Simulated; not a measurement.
# CeS: from pressures at one cell to lattice constants

```cif
data_structure
_symmetry_space_group_name_H-M 'Fm-3m'
_symmetry_Int_Tables_number 225
_cell_length_a 5.6832
_cell_length_b 5.6832
_cell_length_c 5.6832
_cell_angle_alpha 90.000
_cell_angle_beta 90.000
_cell_angle_gamma 90.000
_cell_volume 183.56
loop_
_atom_site_label
_atom_site_type_symbol
_atom_site_symmetry_multiplicity
_atom_site_Wyckoff_symbol
_atom_site_fract_x
_atom_site_fract_y
_atom_site_fract_z
_atom_site_occupancy
Ce1 Ce 4 a 0.00000 0.00000 0.00000 1
S1 S 4 b 0.50000 0.00000 0.00000 1
```

The runs use the primitive cell with vectors (0.000, 2.842, 2.842), (2.842, 0.000, 2.842), (2.842, 2.842, 0.000) Å, to which the k mesh refers.

Structure from Materials Project entry mp-1096 (possibly hypothetical), not relaxed further.

Where the f shell is localised, expect the real compound to differ from this run without U.

Spin–orbit coupling is left out, though it moves levels of the heavy atoms by tenths of an eV or more.

All-electron LAPW, scalar-relativistic.

Sampling and basis: a Γ-centred 10×10×10 k mesh, Fermi–Dirac smearing of 0.03 eV, basis error target 0.25 meV/atom, no spin polarisation.

With PBE, a Birch–Murnaghan fit over five volumes gives V0 = 22.99 Å³/atom, B0 = 86.0 GPa and B0′ = 4.65. At the listed cell (22.95 Å³/atom) the functionals give these pressures:

```tsv
functional	P (GPa)
PBE	0.18
LDA	-5.56
PBEsol	-3.82
r²SCAN	0.12
```

Task: Taking the stiffness at this cell, B = B0 + B0′P = 86.9 GPa, to hold for all functionals, estimate each one's zero-pressure volume for this shape.

Result: Murnaghan's form from the cell, V0 = V (1 − B0′P/B)^(−1/B0′), gives LDA 21.70, PBEsol 22.04, r²SCAN 22.98 Å³/atom, against 22.99 for PBE; in length, LDA -1.9 %, PBEsol -1.4 %, r²SCAN 0.0 % from PBE. Each functional's own stiffness differs, by 20 to 30 % at times, and the shifts of volume are uncertain by as much.

Time and hardware: 8 timed runs behind this (inputs of 2 atoms) needed 11 to 62 s of wall time each (median 15 s), on one thread (processor not recorded). Launch command: `dft run input.yaml --threads 1 --pin off --max-ram 3072MiB --backend cpu --events-out ev --progress --plain --runs-dir out`. The program was a development build.
